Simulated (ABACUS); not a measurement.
# LaP under changes of volume

One of the cells (27.339 Å³/atom); the others are scaled copies at fixed shape and fractional positions:

```
La P
1.0
     0.00000    3.01250    3.01250
     3.01250    0.00000    3.01250
     3.01250    3.01250    0.00000
La P
1 1
Direct
  0.00000 0.00000 0.00000
  0.50000 0.50000 0.50000
```

```yaml
Program: ABACUS 3.10.1
Functional: PBE
Potentials_or_basis: PseudoDojo NC SR 0.4.1 PBE standard
Cutoff: 1510 eV
Density_cutoff: 6041 eV
Basis: TZDP LCAO (the cutoffs set its grid)
k_mesh: 8 × 8 × 8
Occupations: fermi-dirac, width 0.05 eV
Spin: no spin polarisation
```

```tsv
volume (Å³/atom)	energy over the lowest point (meV/atom)	pressure (GPa)
25.699	39.65	6.4
26.245	21.17	4.5
26.792	8.73	2.8
27.339	1.82	1.2
27.886	0.00	-0.2
28.432	2.83	-1.5
28.979	?	?
```

Problem. What does the run at 28.979 Å³/atom give?

Solution. Energy over the lowest point 9.91 meV/atom; pressure -2.7 GPa.

Worked out: A Birch-Murnaghan fit of order 3 (a polynomial in V^(-2/3)) to the other rows has its minimum at 27.82 Å³/atom with B0 = V·E''(V) = 70 GPa and B' = 3.4. It gives 9.93 meV/atom at 28.979 Å³/atom, against the run's 9.91, and -dE/dV = -2.7 GPa, against -2.7.

Energies are extrapolated to zero smearing.

Caveats: the atomic orbitals were generated for these runs and aren't a published set; the basis of atomic orbitals isn't converged, which shifts pressures, moduli and gaps.

Timing: 7 timed runs behind this (PBE equation of state; inputs of 2 atoms) took 7.1 to 8.3 s of wall time each (median 7.9 s), on 4 MPI ranks of Intel Xeon Platinum 8581C (Emerald Rapids). Launch command: `OMP_NUM_THREADS=1 mpirun -np 4 abacus > log`. The hosts were shared with other jobs, which can slow a run.
